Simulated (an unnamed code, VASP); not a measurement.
One calculation of CuAu3, two programs

```
Cu Au
1.0
     4.01290    0.00000    0.00000
     0.00000    4.01290    0.00000
     0.00000    0.00000    4.01290
Cu Au
1 3
Direct
  0.00000 0.00000 0.00000
  0.50000 0.50000 0.00000
  0.50000 0.00000 0.50000
  0.00000 0.50000 0.50000
```

Alike in both runs: task single point; functional PBE; dispersion D3(BJ); k mesh 4 × 4 × 4; occupations gaussian, width 0.1 eV; no spin polarisation.

```csv
,VASP,unnamed code
version,VASP 6.6.1,unnamed code
potentials or method,"VASP PAW PBE potentials, release 64 (Cu, Au)","scalar-relativistic, plane waves, PAW"
plane-wave cutoff (eV),520,420
valence electrons in the cell,44,76
```

The unnamed code gave:

| Quantity | Value |
| --- | --- |
| gap on the k mesh at the Fermi level (eV) | none |
| pressure (GPa) | -2.8 |

Task: What did VASP give for the same quantities?

Result: gap on the k mesh at the Fermi level (eV): none; pressure (GPa): -3.0.

A gap of «none» marks a metal or a gap that the smearing closes. The two sets of potentials don't hold the same shells in valence.

Caveats: the k mesh is coarse (spacing up to 0.39 Å⁻¹), so the values aren't converged; pairwise dispersion overbinds metals, which lowers pressure and volume. Spin-orbit coupling is left out, which matters for the levels of Au.

Run times:

|  | VASP | unnamed code |
| --- | --- | --- |
| wall time | not given | 2.4 s |
| run on | 1 core | 1 thread |
| processor | Intel Xeon Platinum 8559C (Emerald Rapids) | Arm Neoverse V1 |
| launch command | `mpirun -np 1 vasp_std > vasp.out` | `dft run input.yaml --threads 1 --pin off --max-ram 2048MiB --backend cpu --events-out ev --progress --plain --runs-dir out` |

Each run was timed once on a shared host, so it is rough. A time includes anything else that the run computed. The unnamed code was a development build.
